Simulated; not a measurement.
# ZnPt: strain energy, fitted

ZnPt, P4/mmm, a = 2.877 Å, c = 3.525 Å. The structure is a COD entry; whether it is the stable form wasn't checked. The program: PBE, PAW, 420 eV, Γ-centred 14×14×12 mesh on 2 atoms, Gaussian smearing 0.10 eV; no spin polarisation. Series: biaxial strain in the a-b plane, c and atoms relaxed; x is the strain in per cent. y is the free energy over the unstrained cell, V0 = 14.593 Å³/atom.

```tsv
x (%)	y (meV/atom)
-3.0	?
-2.0	7.15
-1.0	1.74
0.0	0.00
1.0	1.65
2.0	6.24
3.0	13.40
```

**Question.** Fit y = c2 x² + c3 x³ to the other rows, turn c2 into a modulus, and predict the missing energy.

**Answer.** Least squares on the rows shown. y = 1.6708 x² − 0.060026 x³. In eV per unit strain² c2 is 16.71; M is the biaxial modulus (E = M V0 ε²): 16.71 × 160.2 / (14.593) = 183 GPa. At x = -3.0 the fit asked for gives 16.66 meV/atom. The run gave 16.94 meV/atom, so the fit is 0.28 meV/atom too low, 1.7 % of the span of the series, against an rms of 0.03 meV/atom on the fitted rows. The row lies outside the fitted range. With a term in x⁴ added, a fit to the same known rows predicts 16.44 meV/atom, further off still.

Spin–orbit coupling is left out, which can shift energies with elements as heavy as these.

Wall-clock times with 2 atoms in the input, where recorded: PBE single point, 6.2 s; PBE cell relaxation (6 runs), 22 to 31 s each. They ran on one thread (processor not recorded). Each time covers all that its run computed. The program was a development build.
